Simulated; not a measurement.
A plane-wave DFT run (scalar-relativistic PAW potentials unless the input names others): input and command.

```yaml
crystal:
  lattice:
    - [3.760321741, 0.0, 0.0]
    - [0.0, 5.069570649, 0.0]
    - [0.0, 0.0, 37.797912402]
  atoms:
    - { symbol: S, position: [0.25, 0.6299499182, 0.4238840877] }
    - { symbol: S, position: [0.25, 0.216794971, 0.4238846356] }
    - { symbol: Hf, position: [0.75, 0.4233742928, 0.4637439195] }
    - { symbol: S, position: [0.75, 0.9233742256, 0.4881319253] }
    - { symbol: S, position: [0.25, 0.4233748378, 0.5118680747] }
    - { symbol: Hf, position: [0.25, 0.9233747706, 0.5362560805] }
    - { symbol: S, position: [0.75, 0.1299540924, 0.5761153644] }
    - { symbol: S, position: [0.75, 0.7167991452, 0.5761159123] }
  periodic: [true, true, false]
basis:
  ecutwfc: 420
kpoints:
  mp_grid: { grid: [8, 6, 1] }
hamiltonian:
  xc: pbe
  dispersion: d3bj
scf:
  occupations: { method: gaussian, width: 0.01 }
  lower_state_search: standard
  initial_density: { chi_scale: 0.3 }
output:
  forces: true
  eigenvalues: true
  stress: true
```

```bash
dft run input.yaml --threads 2 --pin off --max-ram 5120MiB --backend cpu --events-out ev --progress --plain --runs-dir out
```

Abridged log:
```
Warning: the atoms were moved onto the symmetric positions of the space group found under crystal.symmetry.tolerance 1.0e-5 (fractional; ...
Basis set: ecut = 420 eV, 14155 PW (Γ), exchange–correlation on 54×72×512 points (8 copies of the dense FFT grid, shifted against one another)
Bands: 53, of which v1, the nominal top of the filled ones, is band 44 counted from 1 (43 counted from 0)
Symmetry: 8 space group operations
k-points: 20 of 48
SCF iter   1: F=—  HF=-37026.784673 eV  |F-HF|=—  |Δ(HF+E_count)|=         —  Δρ=2.01e-1  dr2=1.32e3  ethr=3.10e-3  ⟨swp⟩=16.1  Hψ=8405  notcnv=0
SCF iter   2: F=—  HF=-39536.631554 eV  |F-HF|=—  |Δ(HF+E_count)|=    2.51e3  Δρ=8.83e-1  dr2=2.95e5  ethr=3.10e-3  ⟨swp⟩=43.9  Hψ=48818  notcnv=11  defer=101  recentre
SCF iter   3: F=—  HF=-36929.048180 eV  |F-HF|=—  |Δ(HF+E_count)|=    2.61e3  Δρ=1.34e-1  dr2=6.41e2  ethr=3.10e-3  ⟨swp⟩=28.1  Hψ=39194  notcnv=0  defer=88
SCF iter   4: F=—  HF=-36870.206727 eV  |F-HF|=—  |Δ(HF+E_count)|=    5.88e1  Δρ=3.37e-2  dr2=9.38e0  ethr=3.10e-3  ⟨swp⟩=14.0  Hψ=7137  notcnv=0  defer=112
SCF iter   5: F=—  HF=-36868.927527 eV  |F-HF|=—  |Δ(HF+E_count)|=    1.28e0  Δρ=1.96e-2  dr2=4.35e0  ethr=3.10e-3  ⟨swp⟩=6.9  Hψ=3316  notcnv=0  defer=102
SCF iter   6: F=—  HF=-36868.769677 eV  |F-HF|=—  |Δ(HF+E_count)|=   1.58e-1  Δρ=6.10e-3  dr2=2.91e0  ethr=3.10e-3  ⟨swp⟩=4.7  Hψ=2574  notcnv=0  defer=57
SCF iter   7: F=—  HF=-36868.829766 eV  |F-HF|=—  |Δ(HF+E_count)|=   6.01e-2  Δρ=2.80e-3  dr2=2.69e0  ethr=3.10e-3  ⟨swp⟩=3.4  Hψ=1322  notcnv=0  defer=58
SCF iter   8: F=—  HF=-36868.773130 eV  |F-HF|=—  |Δ(HF+E_count)|=   5.66e-2  Δρ=1.92e-3  dr2=2.73e0  ethr=3.06e-3  ⟨swp⟩=2.6  Hψ=1423  notcnv=0  defer=54
   ...
SCF iter  11: F=—  HF=-36867.322081 eV  |F-HF|=—  |Δ(HF+E_count)|=   8.79e-1  Δρ=3.97e-3  dr2=9.34e-1  ethr=2.21e-3  ⟨swp⟩=6.1  Hψ=2025  notcnv=0  defer=68
SCF iter  12: F=—  HF=-36866.907533 eV  |F-HF|=—  |Δ(HF+E_count)|=   4.15e-1  Δρ=5.15e-3  dr2=1.05e0  ethr=1.06e-3  ⟨swp⟩=7.8  Hψ=2735  notcnv=0  defer=64
SCF iter  13: F=—  HF=-36866.666466 eV  |F-HF|=—  |Δ(HF+E_count)|=   2.41e-1  Δρ=9.27e-4  dr2=1.08e-2  ethr=1.06e-3  ⟨swp⟩=6.3  Hψ=2476  notcnv=0  defer=56
SCF iter  14: F=—  HF=-36866.663549 eV  |F-HF|=—  |Δ(HF+E_count)|=   2.92e-3  Δρ=3.40e-4  dr2=1.27e-3  ethr=1.23e-5  ⟨swp⟩=7.7  Hψ=3319  notcnv=0  defer=76
SCF iter  15: F=—  HF=-36866.664545 eV  |F-HF|=—  |Δ(HF+E_count)|=   9.96e-4  Δρ=1.46e-4  dr2=1.41e-4  ethr=1.45e-6  ⟨swp⟩=4.2  Hψ=2175  notcnv=0  defer=55
SCF iter  16: F=—  HF=-36866.665167 eV  |F-HF|=—  |Δ(HF+E_count)|=   6.23e-4  Δρ=4.64e-5  dr2=4.87e-5  ethr=1.61e-7  ⟨swp⟩=3.4  Hψ=2468  notcnv=0  defer=54
SCF iter  17: F=—  HF=-36866.665205 eV  |F-HF|=—  |Δ(HF+E_count)|=   3.72e-5  Δρ=1.06e-5  dr2=3.01e-6  ethr=5.53e-8  ⟨swp⟩=3.0  Hψ=1733  notcnv=0  defer=53
SCF iter  18: F=-36866.665217 eV  HF=-36866.665214 eV  |F-HF|=2.83e-6  |Δ(HF+E_count)|=   9.64e-6  Δρ=2.92e-6  dr2=6.81e-8  ethr=1.14e-10  ⟨swp⟩=29.4  Hψ=11391  notcnv=0
SCF 1 converged in 18 iterations: F = -36866.665217 eV  dr2 = 6.81e-8
SCF converged after 18 iterations
Free energy (F): -36866.665217 eV
Harris-Foulkes:  -36866.665214 eV  (|F-HF|=2.83e-6)
Internal energy: -36866.665217 eV  (E = F + TS)
E sigma→0 (E₀):  -36866.665217 eV
Fermi energy:    -5.460419 eV
  E_disp       = -2.181474  (pairwise vdW)
--- Forces (eV/Å), atoms counted from 1 ---
  atom   1  S      0.00000000     0.00168938    -0.00021282
  atom   2  S      0.00000000    -0.00168938    -0.00021282
  atom   3  Hf     0.00000000     0.00000000     0.00190350
  atom   4  S      0.00000000     0.00000000    -0.00457260
  atom   5  S      0.00000000     0.00000000     0.00457260
  atom   6  Hf     0.00000000     0.00000000    -0.00190350
  atom   7  S      0.00000000     0.00168938     0.00021282
  atom   8  S      0.00000000    -0.00168938     0.00021282
--- 2D stress c σ (N/m, compression-positive) ---
       -5.932390       0.000000       0.000000
        0.000000      -0.852444       0.000000
        0.000000       0.000000       0.000000
  P = ½ c Tr σ = -3.3924 N/m
  ° read free of the cell's end (the report's vacuum.weakly_bound_levels)
```

Apart from outputs, empty bands and the relaxation, which only the reference makes, the input differs from a reference run on usual settings in scf.occupations.width: 0.02 → 0.01; scf.lower_state_search: not typed → "standard"; scf.initial_density.chi_scale: not typed → 0.3. The reference, at the same geometry, ended its own course with largest force 0.005 eV/Å, gap on the mesh 1.36 eV. This run converged in 18 SCF iterations with an energy at zero smearing within 0.01 meV/atom of the reference's, largest force 0.005 eV/Å, gap on the mesh 1.36 eV.

The run took 92 s on 2 threads of Intel(R) Xeon(R) Platinum 8488C (Sapphire Rapids) (shared host), peak memory 1.2 GiB.